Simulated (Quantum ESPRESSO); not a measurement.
Here is a Quantum ESPRESSO 7.5 calculation.

The input pw.in:

```
&CONTROL
  calculation = 'scf'
  prefix = 'pwscf'
  outdir = './tmp'
  pseudo_dir = './pseudo'
  tprnfor = .true.
  tstress = .true.
  disk_io = 'low'
/
&SYSTEM
  ibrav = 0
  nat = 3
  ntyp = 2
  ecutwfc = 58
  nbnd = 22
  occupations = 'smearing'
  smearing = 'fd'
  degauss = 0.00367493
/
&ELECTRONS
  conv_thr = 6d-10
  electron_maxstep = 120
  mixing_beta = 0.3
/
ATOMIC_SPECIES
Hf   178.4900 Hf.upf
S     32.0600 S.upf
CELL_PARAMETERS angstrom
   3.6396641800    0.0000000000    0.0000000000
  -1.8198320900    3.1520416411    0.0000000000
   0.0000000000    0.0000000000    6.0555624700
ATOMIC_POSITIONS crystal
Hf     0.0000000000    0.0000000000    0.0000000000
S      0.3333333333    0.6666666667    0.2360479500
S      0.6666666667    0.3333333333    0.7639520500
K_POINTS automatic
6 6 4 0 0 0
HUBBARD {ortho-atomic}
U Hf-5d 0.0001
```

scf2.in

```
&CONTROL
  calculation = 'scf'
  prefix = 'pwscf'
  outdir = './tmp'
  pseudo_dir = './pseudo'
  tprnfor = .true.
  tstress = .true.
  disk_io = 'low'
/
&SYSTEM
  ibrav = 0
  nat = 3
  ntyp = 2
  ecutwfc = 58
  nbnd = 22
  occupations = 'fixed'
/
&ELECTRONS
  conv_thr = 1d-13
  electron_maxstep = 120
  mixing_beta = 0.3
  startingpot = 'file'
  startingwfc = 'file'
/
ATOMIC_SPECIES
Hf   178.4900 Hf.upf
S     32.0600 S.upf
CELL_PARAMETERS angstrom
   3.6396641800    0.0000000000    0.0000000000
  -1.8198320900    3.1520416411    0.0000000000
   0.0000000000    0.0000000000    6.0555624700
ATOMIC_POSITIONS crystal
Hf     0.0000000000    0.0000000000    0.0000000000
S      0.3333333333    0.6666666667    0.2360479500
S      0.6666666667    0.3333333333    0.7639520500
K_POINTS automatic
6 6 4 0 0 0
HUBBARD {ortho-atomic}
U Hf-5d 0.0001
```

File hp.in:

```
&INPUTHP
  prefix = 'pwscf'
  outdir = './tmp'
  nq1 = 1
  nq2 = 1
  nq3 = 1
  conv_thr_chi = 1d-06
  niter_max = 80
  iverbosity = 1
  alpha_mix(1) = 0.3
/
```

Potentials or basis: PseudoDojo 0.4.1 SR PBEsol standard.

Run with:

```bash
$ OMP_NUM_THREADS=1 pw.x -in pw.in > pw.out
$ OMP_NUM_THREADS=1 pw.x -in scf2.in > scf2.out
$ OMP_NUM_THREADS=1 hp.x -in hp.in > hp.out
```

(1) What does it give for the Hubbard U from linear response?

(2) Estimate the band gap on the k mesh.

(3) Estimate the pressure.

Answers

(1) 2.02 eV.

(2) 1.14 eV, indirect (least direct gap 1.92 eV).

(3) -1.6 GPa.

Caveat: the computed U isn't converged in cell size; spin-orbit coupling is left out, which moves the levels of the heavy elements; this functional lacks dispersion, which binds the layers, so the pressure and a relaxed spacing across them are unreliable.

**Experimental background.**

From “Stress-Tuned Optical Transitions in Layered 1T-MX2 (M= Hf, Zr, Sn; X= S, Se) Crystals”, 2022, arxiv:2210.12074, for a bulk crystal of HfS2: band gap 1.96 eV (indirect).

A measured gap of HfS2 is 1.96 eV (indirect; quoted in “Stress-Tuned Optical Transitions in Layered 1T-MX2 (M= Hf, Zr, Sn; X= S, Se) Crystals”, 2022, arxiv:2210.12074); the calculated 1.14 eV misses it by -0.82 eV. Spin-orbit coupling on Hf is left out. The value is that of PBEsol+U on a finite k mesh, which can miss the band edges, without temperature or zero-point motion. The cell is a database's relaxed one, not the measured one, which moves gaps too.

The Quantum ESPRESSO run behind this (3 atoms in its input) took 2.5 min on one thread of Arm Neoverse V1. The host was shared, so the time is rough.
